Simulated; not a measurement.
**Si, one cell by several methods**

```yaml
crystal:
  lattice:
    - [0.00000, 2.72185, 2.72185]
    - [2.72185, 0.00000, 2.72185]
    - [2.72185, 2.72185, 0.00000]
  atoms:
    - { symbol: Si, position: [0.75000, 0.75000, 0.75000] }
    - { symbol: Si, position: [0.50000, 0.50000, 0.50000] }
```

Atoms are numbered in the order listed.

The cell is the one relaxed in the Materials Project (mp-149), not relaxed further here; entries there can be hypothetical.

Levels of theory: DFT, r2SCAN, PAW with the program's default frozen-core files, scalar-relativistic; DFT, r2SCAN, all-electron LAPW, scalar-relativistic.

For PAW: a Γ-centred 10×10×10 k mesh, Fermi–Dirac smearing of 0.02 eV, cutoff 500 eV, no spin polarisation; the PAW files were made with PBE, and the program remakes their frozen cores for this functional. LAPW targets a basis error of 0.5 meV/atom. The runs share mesh, smearing and spin set-up. Plane-wave (PAW) pressures include the program's estimate of the Pulay term.

Stress and pressure are positive in compression.

Levels count from the top of the valence band.

PAW results:

```csv
quantity,PAW
pressure (GPa),0.03
band gap (eV),0.778
highest filled level at L (eV),-1.269
lowest empty level at L (eV),1.845
highest filled level at X (eV),-2.997
lowest empty level at X (eV),0.919
highest filled level at W (eV),-4.001
lowest empty level at W (eV),4.588
```

What does all-electron LAPW give for the same quantities?


| quantity | LAPW |
| --- | --- |
| pressure (GPa) | 0.03 |
| band gap (eV) | 0.781 |
| highest filled level at L (eV) | -1.269 |
| lowest empty level at L (eV) | 1.848 |
| highest filled level at X (eV) | -2.998 |
| lowest empty level at X (eV) | 0.923 |
| highest filled level at W (eV) | -4.001 |
| lowest empty level at W (eV) | 4.593 |

Timing: of two timed runs behind this (inputs of 2 atoms), the shorter took 8.1 s of wall time and the longer 24 s, on one thread (processor not recorded). The program was a development build.
